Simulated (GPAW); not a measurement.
Write an ASE script for GPAW 26.7.0 that does the following.

```yaml
Task: band structure
Functional: BLYP
Potentials_or_basis: PAW data sets generated in the run's folder for this functional
Cutoff: 600 eV
Basis: pw
k_mesh: 6 × 6 × 3
Occupations: fermi-dirac, width 0.05 eV
Spin: spin-orbit coupling, no magnetisation
Eigensolver: davidson
Maxiter: 150
Band_path: GMKGALHA,LM,KH
Band_points: 80
spin_axis_theta_degrees: 90
spin_axis_phi_degrees: 45
Soc_after_scf: second variation
```

The structure of SnS2 (Berndtite-2T) lies in SnS2.cif:

```cif
data_SnS2
_cell_length_a 3.63900000
_cell_length_b 3.63900000
_cell_length_c 5.86800000
_cell_angle_alpha 90.00000000
_cell_angle_beta 90.00000000
_cell_angle_gamma 120.00000000
_space_group_name_H-M_alt 'P1'
_space_group_name_Hall 'P 1'
_space_group_IT_number 1
loop_
_space_group_symop_operation_xyz
'x,y,z'
loop_
_atom_site_label
_atom_site_type_symbol
_atom_site_symmetry_multiplicity
_atom_site_Wyckoff_symbol
_atom_site_fract_x
_atom_site_fract_y
_atom_site_fract_z
_atom_site_occupancy
Sn1 Sn 1 a 0.0000000000 0.0000000000 0.0000000000 1
S1 S 1 a 0.6666666667 0.3333333333 0.7500000000 1
S2 S 1 a 0.3333333333 0.6666666667 0.2500000000 1
```

The input as run:

run.py

```python
import numpy as np
from ase.dft.bandgap import bandgap
from ase.io import read, write
from ase.units import GPa
from gpaw import GPAW, PW, setup_paths
from gpaw.spinorbit import soc_eigenstates

setup_paths.insert(0, '.')

atoms = read('SnS2.cif')

calc = GPAW(mode=PW(600),
            xc='BLYP',
            kpts={'size': (6, 6, 3), 'gamma': True},
            occupations={'name': 'fermi-dirac', 'width': 0.05},
            nbands=24,
            convergence={'density': 1e-05, 'energy': 1e-05},
            eigensolver='davidson',
            maxiter=150,
            txt='gpaw.txt')
atoms.calc = calc
energy = atoms.get_potential_energy()
forces = atoms.get_forces()
stress = atoms.get_stress()
calc.write('gs.gpw')
write('result.traj', atoms)
print(f'Energy: {energy:.6f} eV')
print('Forces (eV/A):')
print(forces.round(4))
print('Stress (GPa):', (stress / GPa).round(3))
print('Fermi level:', round(calc.get_fermi_level(), 4), 'eV')
print(f'Gap: {bandgap(calc)[0]:.4f} eV, direct: {bandgap(calc, direct=True)[0]:.4f} eV')

path = atoms.cell.bandpath('GMKGALHA,LM,KH', npoints=80, eps=1e-4)
bs_calc = calc.fixed_density(kpts=path, symmetry='off', nbands=38,
                             convergence={'bands': 'CBM+6.0', 'eigenstates': 1e-6}, txt='bands.txt')
bs = bs_calc.band_structure()
bs.write('bs.json')
print(f'Gap on the path: {bandgap(bs_calc)[0]:.4f} eV')

soc = soc_eigenstates(bs_calc, theta=90, phi=45)
np.savetxt('soc_bands.dat', soc.eigenvalues(), fmt='%.4f')
mesh = soc_eigenstates('gs.gpw', theta=90, phi=45)
np.savetxt('soc_mesh.dat', mesh.eigenvalues(), fmt='%.4f')
print('Fermi level with spin-orbit coupling:', round(mesh.fermi_level, 4), 'eV')
```

Potentials or basis: PAW data sets generated in the run's folder for this functional, pw.

Command:

```sh
$ gpaw-setup -f BLYP S Sn
$ OMP_NUM_THREADS=1 python run.py
```

Results of the run:

| Property | Result |
| --- | --- |
| Pressure | 8.3 GPa |
| Largest force | 0.455 eV/Å |
| Band gap on the k mesh | 1.41 eV, indirect (least direct gap 1.88 eV) |
| Band gap along the path | 1.40 eV, indirect (least direct gap 1.88 eV) |

Caveat: spin-orbit coupling was added after a scalar SCF, so levels and gaps hold it while energy, forces, pressure and moments don't; this program's spin-orbit splittings come out too wide for heavy elements; this functional lacks dispersion, which binds the layers, so the pressure and a relaxed spacing across them are unreliable.

It took 91 s on 1 thread of Arm Neoverse V1 (shared host), peak memory 0.37 GiB.
